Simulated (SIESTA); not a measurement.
The system is ZrNbB2.

```
Nb Zr B
1.0
     3.19297    0.00000    0.00000
     0.00000    1.71343    4.59196
     0.00000   -1.71343    4.59196
Nb Zr B
1 1 2
Direct
  0.50000 0.86177 0.86177
  0.00000 0.14837 0.14837
  0.00000 0.44188 0.44188
  0.50000 0.54797 0.54797
```

The cell comes from a database or a generator and needn't be the stable form of this composition.

* Program: SIESTA 5.4.2
* Task: single point
* Functional: PBEsol
* Potentials or basis: PseudoDojo 0.4 standard (PBEsol files)
* Basis: DZP (energy shift 0.003 Ry; two zetas on semicore shells)
* Grid cutoff: 800 Ry
* Energy shift: 0.003 Ry
* k mesh: 8 × 8 × 8
* Occupations: fermi-dirac, width 0.05 eV
* Spin: no spin polarisation

On this cell: pressure -5.2 GPa; largest force 0.118 eV/Å; band gap on the k mesh none (metal or under the smearing width).

The same run follows on a disturbed copy (atoms moved at random, drawn with an rms of 0.05 Å):

```
Nb Zr B
1.0
     3.19297    0.00000    0.00000
     0.00000    1.71343    4.59196
     0.00000   -1.71343    4.59196
Nb Zr B
1 1 2
Direct
  0.50302 0.86897 0.85667
  0.99141 0.13659 0.15665
  0.01166 0.45991 0.43862
  0.49463 0.55316 0.54569
```

Q: What does the disturbed cell give?

A: The energy (extrapolated to zero smearing) moves by +19.8 meV/atom; pressure -4.2 GPa; largest force 1.148 eV/Å; band gap on the k mesh none (metal or under the smearing width).

Forces on the atoms (eV/Å):
```
Nb  -0.120 -0.136 -0.030
Zr   0.370  0.747  0.687
B   -0.619 -0.397 -0.882
B    0.368 -0.215  0.226
```

Stress tensor (GPa, compression positive):
```
-3.28  0.16  1.04
 0.16 -5.95  1.44
 1.04  1.44 -3.38
```

Caveats: the basis of atomic orbitals isn't converged, which shifts pressures, moduli and gaps.

Run times: of two timed runs behind this (PBEsol single point; inputs of 4 atoms), the shorter took 7.9 min of wall time and the longer 8.1 min, on one thread of Arm Neoverse V1. Launch command: `siesta < ZrNbB2.fdf > ZrNbB2.out 2>&1`. The hosts were shared with other jobs.
